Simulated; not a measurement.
# Magnetic states of MnV2O6

```yaml
crystal:
  lattice:
    - [9.28900, -3.53500, 0.00000]
    - [4.64450, 1.76750, 0.00000]
    - [-2.60335, 0.00000, 6.24185]
  atoms:
    - { symbol: Mn, position: [0.00000, 0.00000, 0.00000] }
    - { symbol: V, position: [0.40470, 0.80940, 0.35240] }
    - { symbol: V, position: [0.09530, 0.19060, 0.64760] }
    - { symbol: O, position: [0.32850, 0.65700, 0.11590] }
    - { symbol: O, position: [0.17150, 0.34300, 0.88410] }
    - { symbol: O, position: [0.48280, 0.96560, 0.28840] }
    - { symbol: O, position: [0.01720, 0.03440, 0.71160] }
    - { symbol: O, position: [0.34695, 0.69390, 0.56400] }
    - { symbol: O, position: [0.15305, 0.30610, 0.43600] }
    - { symbol: Mn, position: [0.50000, 0.00000, 0.00000] }
    - { symbol: V, position: [0.90470, 0.80940, 0.35240] }
    - { symbol: V, position: [0.59530, 0.19060, 0.64760] }
    - { symbol: O, position: [0.82850, 0.65700, 0.11590] }
    - { symbol: O, position: [0.67150, 0.34300, 0.88410] }
    - { symbol: O, position: [0.98280, 0.96560, 0.28840] }
    - { symbol: O, position: [0.51720, 0.03440, 0.71160] }
    - { symbol: O, position: [0.84695, 0.69390, 0.56400] }
    - { symbol: O, position: [0.65305, 0.30610, 0.43600] }
```

Computed with plane-wave PAW DFT: r2SCAN, 500 eV cutoff, 4×7×4 Γ-centred mesh, fermi-dirac occupations of width 0.050 eV. The atoms are fixed and numbered as listed; spin is collinear, without spin-orbit coupling.

The cycle has several fixed points for this cell. Moments (μB):

| state | Mn1 | Mn10 | other atoms together | size of the net moment a cell |
| --- | --- | --- | --- | --- |
| A | 4.07 | 4.07 | 0.49 | 10.00 |
| B | 0.00 | 0.00 | 0.00 | 0.00 |
| C | 4.08 | -4.08 | 0.00 | 0.00 |

Site moments are taken in small spheres that don't touch (radius about 0.4 of the atom's shortest bond), so those of the magnetic atoms read low, and they needn't add up to the net moment. State B was run without spin polarisation.

Task: Which state has the lowest energy at zero smearing, and how far up are the others?

Result: State A (parallel moments) is lowest; C (antiparallel, compensated) lies 1.4 meV above it, B (without moments) lies 422 meV above it, all counted an atom of the cell.

Task: Which states have a gap on the mesh, and what pressure does each exert on this cell?

Result: A: gap 1.07 eV, -2.0 GPa; B: no gap, -8.5 GPa; C: gap 1.27 eV, -2.0 GPa (positive in compression). Moments take up room: without them the pressure is lower, so that state wants a smaller cell.

Task: What do states A and C say about the exchange?

Result: Between A and C the moments keep their size (4.07 against 4.08 μB in the mean), so the difference mostly measures the exchange between the flipped sites: the parallel order gains 13 meV for each Mn atom. The nearest flipped pair stands 3.54 Å apart. Flipped pairs are linked through O; the widest Mn–O–Mn angle among the nearer links is 105°, at 3.54 Å between the metal atoms.

Task: What does magnetism gain here?

Result: 422 meV an atom of the cell, or 3800 meV for each Mn atom, against state B, which has none. A run without spin would miss this and give wrong energies and forces. That state isn't the paramagnet, which keeps its moments, so this is no ordering energy.

Of 4 runs begun from atoms with typed moments, each in a different pattern, 1 ended in state A: one start isn't enough to call a state the ground state.

The cell is that of a Crystallography Open Database entry, unchanged but doubled along one cell vector so that moments can oppose.

Caveats: only orders that fit this cell and collinear spins were tried, so the true order may need a larger cell or canted moments; atoms and cell are not relaxed, and each state would relax in its own way; semilocal functionals without U often misplace the states of 3d oxides, halides and chalcogenides; the k mesh is coarse, so differences of a few meV are uncertain where a state is a metal; one start a pattern, so a lower state of the same pattern may exist.
